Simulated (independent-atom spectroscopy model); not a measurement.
**Photoelectron survey of Rb₂ZrCl₆**

Material: Rb₂ZrCl₆, density 2.992 g/cm³ (from a cell in the Crystallography Open Database). Simulated survey. Each area is atoms × Dirac-Hartree-Slater cross section × dipole angular factor (unpolarised light) × TPP-2M mean free path, with flat transmission and tabulated elemental binding energies, so there are no chemical shifts. The TPP-2M gap parameter is set to 0, which shortens the paths if the solid is an insulator. At this photon energy non-dipole terms are ignored and TPP-2M is extrapolated. Listed are full shells bound by more than 14 eV, with kinetic energy above 150 eV and area above 1 % of the strongest (a doublet is listed only if both partners pass the cuts on binding and kinetic energy, and then whole if its stronger partner passes 1 %); Auger lines and the 2s levels of N, O and F are left out, and shallow levels are bands in real solids.

Input settings:

```yaml
task: "xps"
elements: ["Rb", "Zr", "Cl"]
counts: [2, 1, 6]
density: 2.992   # g/cm^3
photon_energy: 2984.3   # eV
source_analyser_angle: 60   # deg
valence_electrons: 48
tpp_gap_parameter: 0.0   # eV
```

Conditions: photon energy 2984.3 eV, 60° between source and analyser.

Peaks as binding energy (eV) (assignment, relative intensity): 15.3 (Rb 4p3/2, 2.5), 16.3 (Rb 4p1/2, 1.4), 18.0 (Cl 3s, 3.7), 27.1 (Zr 4p3/2, 2.3), 28.5 (Zr 4p1/2, 1.2), 30.5 (Rb 4s, 2.2), 50.6 (Zr 4s, 1.6), 112.0 (Rb 3d5/2, 6.8), 113.0 (Rb 3d3/2, 4.8), 178.8 (Zr 3d5/2, 6.0), 181.1 (Zr 3d3/2, 4.2), 200.0 (Cl 2p3/2, 14.0), 202.0 (Cl 2p1/2, 7.2), 239.1 (Rb 3p3/2, 23.6), 248.7 (Rb 3p1/2, 12.5), 270.0 (Cl 2s, 32.5), 326.7 (Rb 3s, 14.7), 329.8 (Zr 3p3/2, 15.7), 343.5 (Zr 3p1/2, 8.4), 430.3 (Zr 3s, 8.8), 1804.0 (Rb 2p3/2, 100.0), 1864.0 (Rb 2p1/2, 51.0), 2065.0 (Rb 2s, 33.8), 2223.0 (Zr 2p3/2, 48.0), 2307.0 (Zr 2p1/2, 23.4), 2532.0 (Zr 2s, 11.3), 2822.0 (Cl 1s, 69.9).

Question: How do the shares of the listed intensity compare with the atomic fractions?

Answer: Rb: 49.5 % of the intensity, 22.2 % of the atoms; Zr: 25.6 % of the intensity, 11.1 % of the atoms; Cl: 24.9 % of the intensity, 66.7 % of the atoms. Subshell cross sections and mean free paths differ from peak to peak.
